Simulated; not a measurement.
Write the native input for the program that does the following.

```
Task                : single point
Functional          : PBEsol
Potentials or basis : built-in PAW
Cutoff              : 420 eV (not typed: the program's choice for these potentials)
k mesh              : 6 × 6 × 6
Occupations         : fermi-dirac, width 0.05 eV
Spin                : collinear spin, ferromagnetic start
Starting moments    : [0.0, 0.2666666667, 0.2666666667, 0.2666666667] μB
Fixed moment        : 0.8 μB
```

The system is Ni3Pt.

```
Pt Ni
1.0
     3.62457    0.00000    0.00000
     0.00000    3.62457    0.00000
     0.00000    0.00000    3.62457
Pt Ni
1 3
Direct
  0.00000 0.00000 0.00000
  0.50000 0.50000 0.00000
  0.00000 0.50000 0.50000
  0.50000 0.00000 0.50000
```

The cell comes from a database or a generator and needn't be the stable form of this composition.

One way to write it, as run:

input.yaml

```yaml
crystal:
  lattice:
    - [3.62456679, 0.0, 0.0]
    - [0.0, 3.62456679, 0.0]
    - [0.0, 0.0, 3.62456679]
  atoms:
    - { symbol: Pt, position: [0.0, 0.0, 0.0] }
    - { symbol: Ni, position: [0.5, 0.5, 0.0], spin: 0.2666666667 }
    - { symbol: Ni, position: [0.0, 0.5, 0.5], spin: 0.2666666667 }
    - { symbol: Ni, position: [0.5, 0.0, 0.5], spin: 0.2666666667 }
hamiltonian:
  xc: pbesol
  pseudopotentials: { kind: paw }
magnetization:
  spin_polarized: true
  initial_magnetization: 0.8
  spin_locking: { lock_magnetization: hard }
kpoints:
  mp_grid: { grid: [6, 6, 6] }
scf:
  occupations: { method: fermi_dirac, width: 0.05 }
  lower_state_search: "off"
output:
  forces: true
  stress: true
  eigenvalues: true
  write_density: true
  write_potential: true
  elf: true
  volumetric_format: npy
```

Potentials or basis: built-in PAW.

Command:

```console
$ dft run input.yaml --threads 2 --pin off --max-ram 5632MiB --backend cpu --events-out ev --progress --plain --runs-dir out
```

It gave:

```json
{"Pressure": "-6.3 GPa", "Net moment": "0.80 μB per cell", "Absolute moment": "0.92 μB per cell", "Site moments": "Pt +0.11; Ni +0.25 μB"}
```

Caveat: the total moment is fixed, so each spin has its own Fermi level; the PAW data sets come from PBE, with cores solved anew for the run's functional, which leaves a small shift of forces and pressure; the thresholds are loose for stress.

It took 9.4 s on 2 threads of Intel(R) Xeon(R) Processor @ 2.50GHz (Skylake/Cascade Lake), with other jobs on the host, peak memory 0.4 GiB.
